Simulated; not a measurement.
Cells of relaxed bulk MnPt3 (Pm-3m, 15.14 Å³/atom, gap on the mesh 0.00 eV) whose upper half is shifted onto another sublattice; atoms and the cell's height are relaxed. Energies are the mean of the cell's two boundaries over the bulk on a matched mesh.

These are results of DFT PBE, scalar-relativistic, plane waves, PAW, not measurements.

Settings: cutoff 420 eV, Γ-centred mesh 10×6×3 on the computed 16-atom cell, Gaussian smearing of 0.10 eV; collinear spin from starting moments 4.18 4.18 0.16 0.16 0.16 0.16 0.16 0.16 0.16 0.16 0.16 0.16 4.18 4.18 0.16 0.16 μB.

Start ((110), shift by [0.5, 0, 0.5] of the cube):

```yaml
crystal:
  lattice:
    - [3.92668, 0.00000, 0.00000]
    - [0.00000, 5.55317, 0.00000]
    - [0.00000, 0.00000, 11.10633]
  atoms:
    - { symbol: Mn, position: [0.00000, 0.00000, 0.00000] }
    - { symbol: Mn, position: [0.00000, 0.50000, 0.25000] }
    - { symbol: Pt, position: [0.50000, 0.25000, 0.12500] }
    - { symbol: Pt, position: [0.50000, 0.75000, 0.37500] }
    - { symbol: Pt, position: [0.50000, 0.75000, 0.12500] }
    - { symbol: Pt, position: [0.50000, 0.25000, 0.37500] }
    - { symbol: Pt, position: [0.00000, 0.50000, 0.00000] }
    - { symbol: Pt, position: [0.00000, 0.00000, 0.25000] }
    - { symbol: Pt, position: [0.00000, 0.00000, 0.50000] }
    - { symbol: Pt, position: [0.00000, 0.50000, 0.75000] }
    - { symbol: Pt, position: [0.50000, 0.25000, 0.62500] }
    - { symbol: Pt, position: [0.50000, 0.75000, 0.87500] }
    - { symbol: Mn, position: [0.50000, 0.75000, 0.62500] }
    - { symbol: Mn, position: [0.50000, 0.25000, 0.87500] }
    - { symbol: Pt, position: [0.00000, 0.50000, 0.50000] }
    - { symbol: Pt, position: [0.00000, 0.00000, 0.75000] }
```

Q: Relax it.

A: The free energy falls by 11 meV/atom.

```
boundary energy (mJ/m²)          : 370
excess width (Å)                 : 0.03
gap on the mesh (eV)             : 0
size of the moment (μB per cell) : 16.83
```

Relaxed structure:
```yaml
crystal:
  lattice:
    - [3.92668, 0.00000, 0.00000]
    - [0.00000, 5.55317, 0.00000]
    - [0.00000, 0.00000, 11.17371]
  atoms:
    - { symbol: Mn, position: [0.00000, 0.98628, 0.00373] }
    - { symbol: Mn, position: [0.00000, 0.49515, 0.24864] }
    - { symbol: Pt, position: [0.50000, 0.23776, 0.11740] }
    - { symbol: Pt, position: [0.50000, 0.74948, 0.37525] }
    - { symbol: Pt, position: [0.50000, 0.74062, 0.12584] }
    - { symbol: Pt, position: [0.50000, 0.25346, 0.36905] }
    - { symbol: Pt, position: [0.00000, 0.48876, 0.99660] }
    - { symbol: Pt, position: [0.00000, 0.99728, 0.24835] }
    - { symbol: Pt, position: [0.00000, 0.99654, 0.50595] }
    - { symbol: Pt, position: [0.00000, 0.50938, 0.74916] }
    - { symbol: Pt, position: [0.50000, 0.25272, 0.62665] }
    - { symbol: Pt, position: [0.50000, 0.76124, 0.87840] }
    - { symbol: Mn, position: [0.50000, 0.75485, 0.62636] }
    - { symbol: Mn, position: [0.50000, 0.26372, 0.87127] }
    - { symbol: Pt, position: [0.00000, 0.50052, 0.49975] }
    - { symbol: Pt, position: [0.00000, 0.01224, 0.75760] }
```

Spin-orbit coupling is left out, which matters for the bands of heavy elements. Only parallel moments were tried here.

Small energy differences in metals hang on the k mesh (about 10 mJ/m² or 1 to 2 meV/atom on the mesh of the relaxation).

It took 10 min on 4 threads of Arm Neoverse V2, with other jobs on the host, peak memory 3.4 GiB.